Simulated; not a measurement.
Crystal: SrHI.

```
I Sr H
1.0
     4.37100    0.00000    0.00000
     0.00000    4.37100    0.00000
     0.00000    0.00000    8.45000
I Sr H
2 2 2
Direct
  0.50000 0.00000 0.30000
  0.00000 0.50000 0.70000
  0.50000 0.00000 0.80000
  0.00000 0.50000 0.20000
  0.50000 0.50000 0.00000
  0.00000 0.00000 0.00000
```

Base run:

| Item | Value |
| --- | --- |
| Program | unnamed code |
| Functional | LDA |
| Potentials or basis | all-electron LAPW, scalar-relativistic |
| Cutoff | 140 eV |
| Density cutoff | 559 eV |
| Basis error allowed | 0.002 eV/atom |
| k mesh | 6 × 6 × 3 |
| Occupations | fermi-dirac, width 0.05 eV |
| Spin | no spin polarisation |

Its results: band gap on the k mesh 2.15 eV, indirect (least direct gap 2.30 eV); pressure -1.9 GPa; largest force 1.659 eV/Å.

Problem. The run is repeated on the same cell with these changes: functional from LDA to PBEsol. What comes out?

Solution. Band gap on the k mesh 2.20 eV, indirect (least direct gap 2.34 eV); pressure -0.6 GPa; largest force 1.695 eV/Å.

PBEsol binds less tightly than LDA, so the same cell stands under more pressure.

Caveats: spin-orbit coupling is left out, which moves the levels of the heavy elements; the mesh misses the band edges, which the band path finds closer together; forces of over 1 eV/Å show positions far from the minimum, so gaps and moduli don't describe the material at rest.

Not every run made on this cell is shown here.

Wall time of the runs with 6 atoms in the input: LDA band structure, 6.9 s; PBEsol band structure, 7.3 s. They ran on 4 threads of Intel Xeon 6975P-C (Granite Rapids). Launch command: `dft run input.yaml --threads 4 --pin off --max-ram 12288MiB --backend cpu --events-out ev --progress --plain --runs-dir out`. Each time covers all that its run computed. The hosts were shared, and the program was a development build.
